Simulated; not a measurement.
# Fe: single point with PBEsol

The system is Fe.

```
CELL_PARAMETERS angstrom
2.41537 0.00000 0.00000
1.20126 2.35867 0.00000
0.00726 -0.00016 4.27309
ATOMIC_POSITIONS crystal
Fe 0.13700 0.22948 0.25000
Fe 0.86300 0.77052 0.75000
```

This isn't the form of Fe at room conditions, which is bcc.

| Quantity | Value |
| --- | --- |
| Program | unnamed code |
| Task | single point |
| Functional | PBEsol |
| Potentials or basis | built-in PAW |
| Cutoff | 420 eV (not typed: the program's choice for these potentials) |
| k mesh | 12 × 11 × 6 |
| Occupations | fermi-dirac, width 0.05 eV |
| Spin | collinear spin, random start |
| Starting moments | [-2.74, -1.63] μB |

| Item | Value |
| --- | --- |
| Pressure | -11.9 GPa |
| Largest force | 0.077 eV/Å |
| Band gap on the k mesh | none (metal or under the smearing width) |
| Net moment | -5.00 μB per cell |
| Absolute moment | 5.18 μB per cell |
| Site moments | Fe -2.51 μB |

Forces in eV/Å, atoms in the order of the input:
```
Fe   0.028 -0.072  0.000
Fe  -0.028  0.072  0.000
```

Stress tensor (GPa, compression positive):
```
-11.97  -0.23   0.06
 -0.23 -12.47   0.00
  0.06   0.00 -11.17
```

Levels at points of the mesh, in eV from the Fermi level:
Spin up:
| k point | band 12 | band 13 | band 14 | band 15 | band 16 | band 17 |
| --- | --- | --- | --- | --- | --- | --- |
| (0.00, 0.00, 0.00) | -0.82 | -0.26 | 0.30 | 0.37 | 0.87 | 0.93 |
| (0.00, 0.00, -0.50) | -0.99 | -0.48 | -0.48 | 0.66 | 0.66 | 1.35 |
| (-0.50, 0.00, 0.00) | -0.78 | -0.13 | 0.24 | 0.28 | 2.07 | 2.20 |
| (-0.50, 0.00, -0.50) | -1.56 | 0.55 | 0.55 | 1.28 | 1.28 | 2.29 |
Spin down:
```tsv
k point	band 16	band 17	band 18	band 19	band 20	band 21
(0.00, 0.00, 0.00)	-1.69	-1.20	-0.99	-0.50	-0.43	5.60
(0.00, 0.00, -0.50)	-1.96	-1.22	-1.22	-0.83	-0.83	13.18
(-0.50, 0.00, 0.00)	-0.68	-0.36	-0.33	1.43	4.13	8.72
(-0.50, 0.00, -0.50)	-0.95	-0.20	-0.20	2.21	2.23	7.10
```

Run time: 60 s on 2 threads of Arm Neoverse V2 (shared host), peak memory 0.82 GiB.

Caveat: the PAW data sets come from PBE, with cores solved anew for the run's functional, which leaves a small shift of forces and pressure.
